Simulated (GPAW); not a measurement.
SiO2:

```
Si O
1.0
     5.06052    0.00000    0.00000
    -2.53026    4.38254    0.00000
     0.00000    0.00000    5.54135
Si O
3 6
Cartesian
  2.5303 0.0000 0.0000
  1.2651 2.1913 3.6942
  -1.2651 2.1913 1.8471
  -0.9468 3.4683 0.9236
  0.0000 1.8284 2.7707
  1.5835 0.9142 4.6178
  3.4770 0.9142 0.9236
  2.5303 2.5541 2.7707
  0.9468 3.4683 4.6178
```

The cell comes from a database or a generator and needn't be the stable form of this composition.

| Property | Result |
| --- | --- |
| Program | GPAW 26.7.0 |
| Task | relaxation of cell and atoms |
| Functional | RPBE |
| Potentials or basis | the program's PAW data sets (release 1.2.1) made for this functional |
| Cutoff | 800 eV |
| Basis | pw |
| k mesh | 4 × 4 × 3 |
| Occupations | fermi-dirac, width 0.05 eV |
| Spin | no spin polarisation |

At the start: pressure 11.3 GPa; volume 13.66 Å³/atom.

Problem. How do energy, volume and symmetry change on relaxing?

Solution. Over 7 steps the energy falls by 29.0 meV/atom and the volume is 14.47 Å³/atom (+5.9 %); space group P6_422 (No. 181, to 0.05 Å).

The path:
```tsv
step	energy change (eV)	largest force (eV/Å)	pressure (GPa)	volume (Å³)
1	0.0000	0.5326	11.30	122.90
2	-0.0594	0.4154	9.84	123.46
3	-0.2098	0.1830	2.65	126.63
4	-0.2156	0.1950	2.24	126.95
5	-0.2532	0.1515	-0.28	129.61
6	-0.2600	0.0646	-0.42	130.21
7	-0.2612	0.0069	-0.11	130.19
```

Final structure:
```
CELL_PARAMETERS angstrom
5.15722 0.00000 0.00000
-2.57861 4.46626 0.00000
0.00000 0.00000 5.65227
ATOMIC_POSITIONS crystal
Si 0.50000 0.00000 0.00000
Si 0.50000 0.50000 0.66666
Si 0.00000 0.50000 0.33334
O 0.20761 0.79239 0.16667
O 0.20759 0.41518 0.50000
O 0.41522 0.20761 0.83333
O 0.79239 0.20761 0.16667
O 0.79241 0.58482 0.50000
O 0.58478 0.79239 0.83333
```

Caveat: the k mesh is coarse; the real-space grid changes only in steps as the cell moves.

Timing: the RPBE cell relaxation behind this (9 atoms in its input) took 18 min of wall time on one thread of Arm Neoverse N1. The host was shared with other jobs, which can slow a run.
